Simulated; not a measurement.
**Compressing CaF₂: a fit and a missing row**

CaF₂, Pnma, a = 5.927 Å, b = 3.562 Å, c = 6.971 Å. This isn't the usual stable structure of the compound. The program: r2SCAN, PAW, 500 eV, Γ-centred 4×6×4 mesh on 12 atoms, Gaussian smearing 0.02 eV; no spin polarisation. Shape and atoms are relaxed at each volume; pressure is positive in compression.

| V (Å³/atom) | P (GPa) |
| --- | --- |
| 10.794 | ? |
| 11.161 | 10.42 |
| 11.529 | 6.29 |
| 11.897 | 2.85 |
| 12.265 | 0.01 |
| 12.633 | -2.26 |
| 13.001 | -4.02 |
| 13.492 | -5.67 |

Problem. Take V0 = 12.265 Å³/atom, count pressures from its P0 = 0.01 GPa, fit the third-order Birch–Murnaghan form to the other rows, and predict the missing pressure.

Solution. With the Eulerian strain f = ½[(V0/V)^(2/3) − 1] and y = (P − P0)/[3f(1 + 2f)^(5/2)], the form is the line y = B0 + 1.5 B0 (B0′ − 4) f. Rows (f, y): 0.03245, 91.4; 0.02106, 89.7; 0.01026, 87.7; -0.00976, 81.4; -0.01905, 77.7; -0.03079, 72.1. Means f = 0.0006950, y = 83.333; Σ(Δf)² = 0.003005, ΣΔfΔy = 0.9127; the slope is their ratio. y = 83.12 + 303.7 f GPa, so B0 = 83.1 GPa and B0′ = 4 + 2 × (303.7)/(3 × 83.12) = 6.44. At V = 10.794, f = 0.04445, y = 96.62 and P = 15.95 GPa. The run gave 15.34 GPa, so the fit is 0.61 GPa too high, 2.9 % of the span of the series, against an rms of 0.10 GPa on the fitted rows. The row lies outside the fitted range. The points of y bend away from a line: a fourth-order term fitted to them gives P = 15.19 GPa at this row's volume (the line 15.95, the run 15.34).

Cost: 8 runs of about 24 core-minutes in all, on Arm Neoverse V2 (shared hosts).